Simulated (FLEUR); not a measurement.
# CuO (P-1) in FLEUR: notebook

Aim: see how the results for CuO move with the level of theory and the settings. Levels: LDA, PBEsol, r2SCAN. Tasks: band structure.

Program: FLEUR MaX-R8.1 (later development tree). These are calculated values, not measurements. Logs are shortened: lines on timing, memory, paths and dates and some standing lists are left out, and cuts for length are marked.

## (1) The structure

The typed cell holds 4 atoms: a = 2.880 Å, b = 2.880 Å, c = 5.176 Å, α = 89.81°, β = 89.81°, γ = 89.22°.

The cell comes from a database or a generator and needn't be the stable form of this composition.

## (2) Band structure, LDA

The input, inp.xml:

```xml
<?xml version="1.0" encoding="UTF-8" standalone="no"?>
<fleurInput fleurInputVersion="0.39">
   <comment>
      CuO                                                                                                 
   </comment>
   <calculationSetup>
      <cutoffs Kmax="5.16" Gmax="16.0" GmaxXC="16.0" numbands="0"/>
      <scfLoop itmax="60" minDistance="0.00001" maxIterBroyd="15" imix="Anderson" alpha="0.05" precondParam="0.0" spinf="2.0" sdNocoIR="T"/>
      <coreElectrons ctail="T" frcor="F" kcrel="0" coretail_lmax="0"/>
      <xcFunctional name="vwn" relativisticCorrections="F"/>
      <magnetism jspins="1"/>
      <soc l_soc="F" theta="0.0" phi="0.0" spav="F"/>
      <expertModes spex="0" secvar="F"/>
      <geometryOptimization l_f="F" forcealpha="1.0" forcemix="BFGS" epsdisp="0.00001" epsforce="0.00001"/>
      <ldaU l_linMix="F" mixParam="0.05" spinf="1.0"/>
   </calculationSetup>
   <cell>
      <bzIntegration valenceElectrons="50.0" mode="hist" fermiSmearingEnergy="0.00183747">
         <kPointListSelection listName="default-1"/>
         <!-- k-points included here -->
         <xi:include xmlns:xi="http://www.w3.org/2001/XInclude" href="kpts.xml"> </xi:include>
      </bzIntegration>
      <!-- symmetry operations included here -->
      <xi:include xmlns:xi="http://www.w3.org/2001/XInclude" href="sym.xml"> </xi:include>
      <bulkLattice scale="1.0">
         <bravaisMatrix>
[... 33 lines left out ...]
         <lo type="SCLO" l="1" n="2" eDeriv="2"/>
         <lo type="SCLO" l="2" n="3" eDeriv="2"/>
      </species>
   </atomSpecies>
   <atomGroups>
      <atomGroup species="Copper (Cu)">
         <relPos label="                   1">.0000000000 1.000/2.000 .0000000000</relPos>
         <force calculate="T" relaxXYZ="TTT"/>
      </atomGroup>
      <atomGroup species="Copper (Cu)">
         <relPos label="                   2">1.000/2.000 .0000000000 1.000/2.000</relPos>
         <force calculate="T" relaxXYZ="TTT"/>
      </atomGroup>
      <atomGroup species="Oxygen (O)">
         <relPos label="                   3">-.0015760300 .0016717800 -.2501129000</relPos>
         <relPos label="                   4">.0015760300 -.0016717800 .2501129000</relPos>
         <force calculate="T" relaxXYZ="TTT"/>
      </atomGroup>
   </atomGroups>
   <output dos="F" band="F" slice="F">
      <checks vchk="F" cdinf="F"/>
      <bandDOS minEnergy="-.5*Htr" maxEnergy="0.5*Htr" sigma="0.015" storeEVData="T"/>
      <vacuumDOS vacdos="F" integ="F" star="F" nstars="0" locx1="0.0" locy1="0.0" locx2="0.0" locy2="0.0" nstm="0" tworkf="0.0"/>
      <unfoldingBand unfoldBand="F" supercellX="1" supercellY="1" supercellZ="1"/>
      <plotting iplot="0" polar="F">
         <plot TwoD="T" vec1="  1.0  0.0  0.0" vec2="  0.0  1.0  0.0" vec3="  0.0  0.0  1.0" zero="  0.0  0.0  0.0" file="plot"/>
      </plotting>
      <chargeDensitySlicing numkpt="0" minEigenval="0.0" maxEigenval="0.0" nnne="0" pallst="F"/>
      <specialOutput eonly="F"/>
      <moessbauerParams electricFieldGradient="T" isomerShift="T" coreHyperfine="T" valenceHyperfine="T"/>
      <magneticCircularDichroism mcd="F" energyLo="-10.0" energyUp="0.0"/>
   </output>
  <!-- We include the file relax.xml here to enable relaxations (see documentation) -->
  <xi:include xmlns:xi="http://www.w3.org/2001/XInclude" href="relax.xml"> <xi:fallback/> </xi:include>
</fleurInput>
```

The input, crystal.txt:

```
CuO
&input cartesian=F /
2.8795009639  0.0000000000  0.0000000000
0.0390727580  2.8792794796  0.0000000000
0.0174953863  0.0172449008  5.1763391994
1.8897261246
1.0 1.0 1.0

4
29 0.0000000000  0.5000000000  0.0000000000
29 0.5000000000  0.0000000000  0.5000000000
8 0.9984239700  0.0016717800  0.7498871000
8 0.0015760300  0.9983282200  0.2501129000

&kpt div1=9 div2=9 div3=5 gamma=T /
```

The input, inp.xml (bands):

```
<?xml version="1.0" encoding="UTF-8" standalone="no"?>
<fleurInput fleurInputVersion="0.39">
   <comment>
      CuO                                                                                                 
   </comment>
   <calculationSetup>
      <cutoffs Kmax="5.16" Gmax="16.0" GmaxXC="16.0" numbands="0"/>
      <scfLoop itmax="60" minDistance="0.00001" maxIterBroyd="15" imix="Anderson" alpha="0.05" precondParam="0.0" spinf="2.0" sdNocoIR="T"/>
      <coreElectrons ctail="T" frcor="F" kcrel="0" coretail_lmax="0"/>
      <xcFunctional name="vwn" relativisticCorrections="F"/>
      <magnetism jspins="1"/>
      <soc l_soc="F" theta="0.0" phi="0.0" spav="F"/>
      <expertModes spex="0" secvar="F"/>
      <geometryOptimization l_f="F" forcealpha="1.0" forcemix="BFGS" epsdisp="0.00001" epsforce="0.00001"/>
      <ldaU l_linMix="F" mixParam="0.05" spinf="1.0"/>
   </calculationSetup>
   <cell>
      <bzIntegration valenceElectrons="50.0" mode="hist" fermiSmearingEnergy="0.00183747">
         <kPointListSelection listName="path-1"/>
         <!-- k-points included here -->
         <xi:include xmlns:xi="http://www.w3.org/2001/XInclude" href="kpts.xml"> </xi:include>
      </bzIntegration>
      <!-- symmetry operations included here -->
      <xi:include xmlns:xi="http://www.w3.org/2001/XInclude" href="sym.xml"> </xi:include>
      <bulkLattice scale="1.0">
[... 34 lines left out ...]
         <lo type="SCLO" l="1" n="2" eDeriv="2"/>
         <lo type="SCLO" l="2" n="3" eDeriv="2"/>
      </species>
   </atomSpecies>
   <atomGroups>
      <atomGroup species="Copper (Cu)">
         <relPos label="                   1">.0000000000 1.000/2.000 .0000000000</relPos>
         <force calculate="T" relaxXYZ="TTT"/>
      </atomGroup>
      <atomGroup species="Copper (Cu)">
         <relPos label="                   2">1.000/2.000 .0000000000 1.000/2.000</relPos>
         <force calculate="T" relaxXYZ="TTT"/>
      </atomGroup>
      <atomGroup species="Oxygen (O)">
         <relPos label="                   3">-.0015760300 .0016717800 -.2501129000</relPos>
         <relPos label="                   4">.0015760300 -.0016717800 .2501129000</relPos>
         <force calculate="T" relaxXYZ="TTT"/>
      </atomGroup>
   </atomGroups>
   <output dos="F" band="T" slice="F">
      <checks vchk="F" cdinf="F"/>
      <bandDOS minEnergy="-.5*Htr" maxEnergy="0.5*Htr" sigma="0.015" storeEVData="T"/>
      <vacuumDOS vacdos="F" integ="F" star="F" nstars="0" locx1="0.0" locy1="0.0" locx2="0.0" locy2="0.0" nstm="0" tworkf="0.0"/>
      <unfoldingBand unfoldBand="F" supercellX="1" supercellY="1" supercellZ="1"/>
      <plotting iplot="0" polar="F">
         <plot TwoD="T" vec1="  1.0  0.0  0.0" vec2="  0.0  1.0  0.0" vec3="  0.0  0.0  1.0" zero="  0.0  0.0  0.0" file="plot"/>
      </plotting>
      <chargeDensitySlicing numkpt="0" minEigenval="0.0" maxEigenval="0.0" nnne="0" pallst="F"/>
      <specialOutput eonly="F"/>
      <moessbauerParams electricFieldGradient="T" isomerShift="T" coreHyperfine="T" valenceHyperfine="T"/>
      <magneticCircularDichroism mcd="F" energyLo="-10.0" energyUp="0.0"/>
   </output>
  <!-- We include the file relax.xml here to enable relaxations (see documentation) -->
  <xi:include xmlns:xi="http://www.w3.org/2001/XInclude" href="relax.xml"> <xi:fallback/> </xi:include>
</fleurInput>
```

Potentials or basis: all-electron, FLAPW.

Started as:

```bash
inpgen -f crystal.txt -profile fastHighL
# inp.xml edited to the form shown
fleur_MPI
fleur_MPI   # second run, on inp.xml (bands)
```

What it wrote:

```text
Welcome to FLEUR        (www.flapw.de)
      MaX-Release 8.1          (www.max-centre.eu)

 ========== k-point set info ==========
 Selected k-point list: default-1
 k-point list type: mesh
 9 x 9 x 5
 Number of k points: 203

 ------------Calculation Setup---------------------------
 Number of MPI-tasks      :            1
 Number of PE/node        :            1
 Number of OMP-threads    :            1
 Most efficient MPI parallelization for:
           1           7          29         203
 Additional eigenvalue parallelization possible
 Number of basis functions:          830
 Approximate size of matrices (H+S) per k-point:         0.010 GB
 --------------------------------------------------------
 Iteration:     1   Distance:      48.54439176 me/bohr^3
 Iteration:     2   Distance:      36.50359064 me/bohr^3
 Iteration:     3   Distance:      15.01566110 me/bohr^3
 Iteration:     4   Distance:      11.99951245 me/bohr^3
 Iteration:     5   Distance:       6.69797525 me/bohr^3
 Iteration:     6   Distance:       5.18395726 me/bohr^3
 Iteration:     7   Distance:       1.25876013 me/bohr^3
 Iteration:     8   Distance:       0.93835941 me/bohr^3
 Iteration:     9   Distance:       1.09560919 me/bohr^3
 Iteration:    10   Distance:       0.13019062 me/bohr^3
 Iteration:    11   Distance:       0.07018510 me/bohr^3
 Iteration:    12   Distance:       0.00823468 me/bohr^3
 Iteration:    13   Distance:       0.00492801 me/bohr^3
 Iteration:    14   Distance:       0.00094914 me/bohr^3
 Iteration:    15   Distance:       0.00079011 me/bohr^3
 Iteration:    16   Distance:       0.00050411 me/bohr^3
 Iteration:    17   Distance:       0.00041772 me/bohr^3
 Iteration:    18   Distance:       0.00022822 me/bohr^3
 Iteration:    19   Distance:       0.00009206 me/bohr^3
 Iteration:    20   Distance:       0.00002779 me/bohr^3
 Iteration:    21   Distance:       0.00000435 me/bohr^3

 ********************************************************************
 Run finished successfully
 Stop message:
   all done
 ********************************************************************
```

Wall time 17 min (1 thread of Arm Neoverse V1, shared host); peak memory 0.17 GiB.

What came out:

```
Free energy                                           : -94003.3287 eV
Band gap along the path                               : none (metal or under the smearing width)
Valence electrons inside the program's atomic spheres : Cu 17.07; O 4.61 (radii Cu 1.9, O 1.45 bohr)
```

Levels at the corners of the path, in eV from the Fermi level:
```csv
point,band 23,band 24,band 25,band 26,band 27,band 28
Γ,-2.32,-2.02,0.68,0.71,1.48,6.11
Y,-1.62,-1.16,-1.15,1.20,2.02,7.00
F,-1.38,-1.38,-0.48,-0.43,3.85,3.93
L,-1.38,-1.38,-0.46,-0.46,3.89,3.89
I,-1.39,-1.38,-0.46,-0.46,3.89,3.89
I1,-1.39,-1.38,-0.46,-0.46,3.89,3.89
Z,-1.53,-1.53,0.10,0.10,3.55,3.56
F1,-1.38,-1.38,-0.48,-0.43,3.85,3.93
Y,-1.62,-1.16,-1.15,1.20,2.02,7.00
X1,-1.62,-1.16,-1.15,1.20,2.03,6.99
X,-1.62,-1.16,-1.15,1.20,2.03,6.99
Γ,-2.32,-2.02,0.68,0.71,1.48,6.11
N,-1.58,-1.50,0.24,0.46,3.36,5.97
M,-2.03,-1.83,-0.10,0.71,4.13,5.89
Γ,-2.32,-2.02,0.68,0.71,1.48,6.11
```

Core levels (eV from the Fermi level):
| atom | levels |
| --- | --- |
| 1 Cu | 1s1/2 -8829.0, 2s1/2 -1058.1, 2p1/2 -927.9, 2p3/2 -907.4 |
| 2 Cu | 1s1/2 -8829.0, 2s1/2 -1058.1, 2p1/2 -927.9, 2p3/2 -907.4 |
| 3 O | 1s1/2 -502.8 |
| 4 O | 1s1/2 -502.8 |

Caveat: the run has no spin polarisation; semilocal functionals often make such compounds metallic where correlation or magnetic order opens a gap, which also shifts bond lengths.

## (3) Band structure, PBEsol

Changes to inp.xml since step 2:

```diff
@@ -9,3 +9,3 @@
       <coreElectrons ctail="T" frcor="F" kcrel="0" coretail_lmax="0"/>
-      <xcFunctional name="vwn" relativisticCorrections="F"/>
+      <xcFunctional name="PBEs" relativisticCorrections="F"/>
       <magnetism jspins="1"/>
```

crystal.txt is that of step 2.

Changes to inp.xml (bands) since step 2:

```diff
@@ -9,3 +9,3 @@
       <coreElectrons ctail="T" frcor="F" kcrel="0" coretail_lmax="0"/>
-      <xcFunctional name="vwn" relativisticCorrections="F"/>
+      <xcFunctional name="PBEs" relativisticCorrections="F"/>
       <magnetism jspins="1"/>
```

Potentials or basis: all-electron, FLAPW.

Started as:

```bash
inpgen -f crystal.txt -profile fastHighL
# inp.xml edited to the form shown
fleur_MPI
fleur_MPI   # second run, on inp.xml (bands)
```

Run time: 18 min. Hardware: 1 thread of Arm Neoverse V1, shared host; peak memory 0.17 GiB.

Results (log left out):

```yaml
Free_energy: -94079.5538 eV
Band_gap_along_the_path: none (metal or under the smearing width)
Valence_electrons_inside_the_program's_atomic_spheres: Cu 17.06; O 4.62 (radii Cu 1.9, O 1.45 bohr)
```

Levels at the corners of the path, in eV from the Fermi level:
| point | band 21 | band 22 | band 23 | band 24 | band 25 | band 26 | band 27 | band 28 | band 29 | band 30 |
| --- | --- | --- | --- | --- | --- | --- | --- | --- | --- | --- |
| Γ | -2.44 | -2.40 | -2.31 | -2.02 | 0.68 | 0.71 | 1.42 | 6.03 | 7.28 | 13.47 |
| Y | -2.34 | -2.33 | -1.60 | -1.16 | -1.15 | 1.21 | 2.00 | 7.02 | 9.76 | 10.02 |
| F | -2.00 | -2.00 | -1.38 | -1.38 | -0.48 | -0.43 | 3.83 | 3.91 | 10.72 | 10.73 |
| L | -2.00 | -2.00 | -1.38 | -1.38 | -0.46 | -0.45 | 3.87 | 3.87 | 10.72 | 10.73 |
| I | -2.00 | -2.00 | -1.38 | -1.38 | -0.45 | -0.45 | 3.87 | 3.87 | 10.72 | 10.73 |
| I1 | -2.00 | -2.00 | -1.38 | -1.38 | -0.45 | -0.45 | 3.87 | 3.87 | 10.72 | 10.73 |
| Z | -2.36 | -2.35 | -1.54 | -1.54 | 0.10 | 0.11 | 3.51 | 3.51 | 11.45 | 11.46 |
| F1 | -2.00 | -2.00 | -1.38 | -1.38 | -0.48 | -0.43 | 3.83 | 3.91 | 10.72 | 10.73 |
| Y | -2.34 | -2.33 | -1.60 | -1.16 | -1.15 | 1.21 | 2.00 | 7.02 | 9.76 | 10.02 |
| X1 | -2.34 | -2.34 | -1.60 | -1.16 | -1.15 | 1.21 | 2.00 | 7.01 | 9.76 | 10.03 |
| X | -2.34 | -2.34 | -1.60 | -1.16 | -1.15 | 1.21 | 2.00 | 7.01 | 9.76 | 10.03 |
| Γ | -2.44 | -2.40 | -2.31 | -2.02 | 0.68 | 0.71 | 1.42 | 6.03 | 7.28 | 13.47 |
| N | -2.25 | -1.93 | -1.58 | -1.51 | 0.24 | 0.47 | 3.36 | 5.98 | 6.49 | 11.01 |
| M | -2.42 | -2.39 | -2.03 | -1.82 | -0.10 | 0.70 | 4.12 | 5.91 | 8.22 | 8.97 |
| Γ | -2.44 | -2.40 | -2.31 | -2.02 | 0.68 | 0.71 | 1.42 | 6.03 | 7.28 | 13.47 |

Core levels (eV from the Fermi level):
| atom | levels |
| --- | --- |
| 1 Cu | 1s1/2 -8838.8, 2s1/2 -1059.4, 2p1/2 -928.1, 2p3/2 -907.7 |
| 2 Cu | 1s1/2 -8838.8, 2s1/2 -1059.4, 2p1/2 -928.2, 2p3/2 -907.7 |
| 3 O | 1s1/2 -505.0 |
| 4 O | 1s1/2 -505.0 |

Caveat: the run has no spin polarisation; semilocal functionals often make such compounds metallic where correlation or magnetic order opens a gap, which also shifts bond lengths.

(Continued in part 2 of 2.)
